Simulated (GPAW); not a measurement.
TePb:

```
CELL_PARAMETERS angstrom
4.00229 0.00000 0.00000
0.00000 4.00229 0.00000
0.00000 0.00000 4.00229
ATOMIC_POSITIONS crystal
Pb 0.00000 0.00000 0.00000
Te 0.50000 0.50000 0.50000
```

Measurements of this composition are mostly on another form, of space group No. 225.

* Program: GPAW 26.7.0
* Task: relaxation of cell and atoms
* Functional: RPBE
* Dispersion: D4
* Potentials or basis: the program's PAW data sets (release 1.2.1) made for this functional
* Cutoff: 600 eV
* Basis: pw
* k mesh: 7 × 7 × 7
* Occupations: fermi-dirac, width 0.05 eV
* Spin: no spin polarisation

At the start: pressure 7.3 GPa; volume 32.05 Å³/atom.

Question: How do energy, volume and symmetry change on relaxing?

Answer: Over 7 steps the energy falls by 8.5 meV/atom and the volume is 32.44 Å³/atom (+1.2 %); space group Pm-3m (No. 221, to 0.05 Å).

Step by step:
```
step  energy change (eV)  largest force (eV/Å)  pressure (GPa)  volume (Å³)
   1              0.0000                0.0000            7.32        64.11
   2             -0.0003                0.0000           -3.28        66.15
   3             -0.0119                0.0000           -2.39        65.50
   4              0.0139                0.0000            8.95        63.84
   5             -0.0160                0.0000           -1.28        65.14
   6             -0.0169                0.0000           -0.47        64.97
   7             -0.0169                0.0000            0.11        64.88
```

Final structure:
```xyz
2
Lattice="4.0182 0.0000 0.0000 0.0000 4.0182 0.0000 0.0000 0.0000 4.0182" Properties=species:S:1:pos:R:3 pbc="T T T"
Pb    0.0000    0.0000    0.0000
Te    2.0091    2.0091    2.0091
```

Caveat: the real-space grid changes only in steps as the cell moves; pairwise dispersion overbinds metals, which lowers pressure and volume.

Time and hardware: the RPBE+D4 cell relaxation behind this (2 atoms in its input) took 93 s (wall time) on one thread of Arm Neoverse V1. The host was shared with other jobs.
